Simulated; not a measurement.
# ZrO2: Electrostatic potentials at the O nuclei

Cell: a computed structure from the Materials Project (it need not be an observed phase), atoms as given.

Space group Pnma (No. 62); a = 7.6661, b = 3.4478, c = 5.4258 Å.

| site | Wyckoff | site symmetry | x | y | z |
| --- | --- | --- | --- | --- | --- |
| Zr | 4c | .m. | 0.8304 | 0.2500 | 0.1440 |
| O5 | 4c | .m. | 0.1100 | 0.2500 | 0.1084 |
| O6 | 4c | .m. | 0.3566 | 0.7500 | 0.1309 |

One atom of each set is listed.

All values are calculated (DFT, r2SCAN, plane waves and PAW, scalar-relativistic, 500 eV cutoff, Γ-centred 3×6×4 k-points, Fermi–Dirac smearing 0.02 eV), not measured.

The potential at a nucleus is that of all electrons and the other nuclei. A higher potential binds the core electrons more strongly, so differences between sites of one element are the initial-state part of core-level shifts.

Problem. Rank the O sites by the potential at the nucleus, lowest first, and give each against the lowest.
A. O5: 4 Zr at 2.15–2.25 Å
B. O6: 3 Zr at 2.07–2.12 Å

Solution. B (0.00 V), A (0.18 V).

Cost: the run behind this (12 atoms in its input) needed 32 s of wall time on one thread of Intel Xeon Platinum 8488C (Sapphire Rapids), with a peak memory of 0.78 GiB. The host was shared, and the program was a development build.
